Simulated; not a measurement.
**Notes on K₄ZnP₂**

```
CELL_PARAMETERS angstrom
2.87518 1.65999 8.83298
-2.87518 1.65999 8.83298
0.00000 -3.31997 8.83299
ATOMIC_POSITIONS crystal
Zn 0.00000 0.00000 0.00000
P 0.08450 0.08450 0.08450
P 0.91550 0.91550 0.91550
K 0.38940 0.38940 0.38940
K 0.61060 0.61060 0.61060
K 0.20860 0.20860 0.20860
K 0.79140 0.79140 0.79140
```

Single point with PBEsol, no spin polarisation. Cutoff 420 eV, PAW datasets, 5×5×5 Γ-centred k mesh, fermi-dirac filling (width 0.0189 eV).

- Forces: The largest is on P3 (and as large on other atoms): 0.24 eV/Å, components (0.00, 0.00, 0.24). It makes 0° with the line to a nearest neighbour, Zn1 at 2.24 Å, pointing towards it.
- Electronic structure: The gap is 0.79 eV, indirect (the least direct gap found is 0.86 eV). A semilocal functional usually gives too small a gap.
- Charges: Bader charges in e: K +0.73, Zn +0.05, P -1.49. In the mean K gives up most and P takes most.
- Formation energy: -0.37 eV an atom against the elements' usual phases (free molecules for gases, crystals otherwise, with no correction for O₂ or N₂), so it is bound against them; other compounds may still compete. Relaxing would lower it.
- Band edges: Within 0.7 eV of the edges, the states project mainly on P p (87 %) below the gap and on K s (54 %), P s (17 %) and P p (16 %) above it.

Origin: a database entry at a rescaled volume.

The run behind this (7 atoms in its input) took 80 s of wall time on one thread (processor not recorded). The program was a development build.
